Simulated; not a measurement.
## Settings and field gradients in NaCaBe2B2O6F

Cell: a refined structure from the COD.

Space group Cc (No. 9); a = 4.6232, b = 8.0080, c = 14.1820 Å.

```
site  Wyckoff  site symmetry       x       y       z
  Na       4a              1  0.1148  0.9996  0.1349
  Ca       4a              1  0.1040  0.0086  0.8877
 Be5       4a              1  0.5930  0.1585  0.0248
 Be7       4a              1  0.6030  0.1790  0.2485
  B9       4a              1  0.6180  0.8466  0.2787
 B11       4a              1  0.5950  0.8230  0.0001
 O13       4a              1  0.4768  0.9769  0.0037
 O15       4a              1  0.3883  0.2969  0.9795
 O17       4a              1  0.4255  0.6858  0.0115
 O19       4a              1  0.7410  0.9985  0.2721
 O21       4a              1  0.3219  0.8341  0.2651
 O23       4a              1  0.3001  0.2175  0.3023
   F       4a              1  0.5169  0.1880  0.1395
```

One atom of each set is listed; the run and its k-mesh use a cell of 26 atoms with edges of 4.62, 4.62, 14.18 Å.

Reference run. The numbers come from a DFT calculation (PBE, plane waves and PAW, scalar-relativistic, 420 eV cutoff, Γ-centred 5×5×2 k-points, Fermi–Dirac smearing 0.02 eV).

It gives V_zz (10²¹ V/m²) F 7.94 (η 0.04), O15 6.57 (η 0.76), Ca -3.14 (η 0.44), among others. Each of these runs changes the input as listed (caps on SCF iterations aside):

A. kpoints.mp_grid.grid: [5, 5, 2] → [3, 3, 1]
B. basis.ecutwfc: not typed → 25.7 Ry

Task: Which of these changes matter for the gradients?

Result: 

```json
{"run": "A", "F V_zz (η)": "7.94 (0.04)", "O15 V_zz (η)": "6.57 (0.76)", "Ca V_zz (η)": "-3.14 (0.44)", "largest change of a gradient tensor, all atoms": "0.00", "note": "converged; mesh coarser than the reference's"}
{"run": "B", "F V_zz (η)": "7.78 (0.04)", "O15 V_zz (η)": "6.46 (0.76)", "Ca V_zz (η)": "-3.15 (0.44)", "largest change of a gradient tensor, all atoms": "0.17", "note": "converged; cutoff below the recommended one"}
```

Run B moves them most, on F (V_zz from 7.94 to 7.78).

On the reference run: The calculated pressure of 5 GPa (PBE) comes partly from the unrelaxed atoms: it is 3.2 GPa once they are relaxed in the same cell. The largest force is 2.0 eV/Å, so the atoms aren't at the calculated equilibrium and relaxing them would move these values.

Cost: 4 timed runs behind this (inputs of 26 atoms) needed 9.6 s to 2.9 min of wall time each, on one thread of Intel Xeon Platinum 8559C (Emerald Rapids). Launch command: `dft run input.yaml --threads 1 --pin off --max-ram 3072MiB --backend cpu --events-out ev --progress --plain --runs-dir out`. The hosts were shared, so the times are rough. The program was a development build.
